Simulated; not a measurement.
Density of states of YPd3 (Pm-3m, a = 4.095 Å, b = 4.095 Å, c = 4.095 Å, α = 90.00°, β = 90.00°, γ = 90.00°), in states per eV and primitive cell, averaged over bins of 0.3 eV. Method: DFT r2SCAN, scalar-relativistic, plane waves, PAW.

Plane waves to 500 eV, a k mesh through Γ of 10×10×10 on the computed 4-atom cell and Gaussian smearing (0.10 eV); no spin polarisation.

The cell is relaxed at this level. The states (both spins) are summed by tetrahedra on a 15×15×15 mesh at the self-consistent density. Energies are bin centres; the table starts no lower than −8 eV and ends at 6 eV, or lower where the solved bands end.

It is a metal at this level.

```csv
E − E_F (eV),total,Pd 4d,Y 4d,Y 5s,Pd 4s
-6.20,0.09,0.00,0.00,0.08,0.01
-5.90,0.20,0.00,0.00,0.17,0.01
-5.60,0.28,0.01,0.00,0.24,0.02
-5.30,0.38,0.02,0.01,0.30,0.02
-5.00,0.53,0.07,0.03,0.36,0.02
-4.70,1.57,0.79,0.23,0.43,0.03
-4.40,5.14,3.63,0.71,0.48,0.07
-4.10,8.98,7.27,0.99,0.37,0.06
-3.80,10.63,9.14,0.86,0.37,0.04
-3.50,6.99,6.32,0.42,0.10,0.01
-3.20,8.14,7.56,0.41,0.02,0.01
-2.90,5.94,5.46,0.28,0.07,0.01
-2.60,7.38,6.75,0.28,0.14,0.01
-2.30,11.58,10.63,0.55,0.12,0.01
-2.00,9.81,8.85,0.61,0.07,0.01
-1.70,10.19,9.03,0.66,0.06,0.01
-1.40,6.61,5.99,0.39,0.04,0.01
-1.10,4.39,4.03,0.18,0.04,0.00
-0.80,3.01,2.62,0.15,0.10,0.00
-0.50,5.14,4.09,0.50,0.35,0.01
-0.20,2.85,1.88,0.46,0.29,0.01
0.10,1.04,0.21,0.40,0.23,0.00
0.40,0.85,0.11,0.35,0.19,0.00
0.70,0.58,0.06,0.23,0.12,0.00
1.00,0.35,0.03,0.13,0.06,0.00
1.30,0.25,0.02,0.09,0.03,0.00
1.60,0.16,0.01,0.06,0.01,0.00
1.90,0.28,0.02,0.06,0.00,0.00
2.20,5.17,0.86,1.55,0.05,0.01
2.50,4.69,0.70,2.60,0.10,0.01
2.80,4.73,0.87,3.24,0.04,0.01
3.10,5.10,0.82,3.72,0.02,0.01
3.40,2.19,0.29,1.65,0.00,0.00
3.70,1.31,0.17,0.99,0.00,0.00
4.00,0.95,0.11,0.71,0.00,0.00
4.30,0.78,0.09,0.57,0.01,0.00
4.60,1.33,0.11,0.88,0.08,0.00
4.90,2.05,0.11,1.32,0.12,0.01
5.20,2.17,0.13,1.33,0.12,0.01
5.50,1.78,0.13,1.07,0.06,0.00
5.80,1.44,0.10,0.81,0.02,0.00
```

The columns after the total are the main Löwdin projections on the occupied valence shells of the potentials; 3 others are left out. The rest of the total lies in those, in shells that are empty in the free atom, which aren't projected, and between the atoms.

Cost: 1 run of about 1 core-minutes, on Arm Neoverse V1 (shared hosts).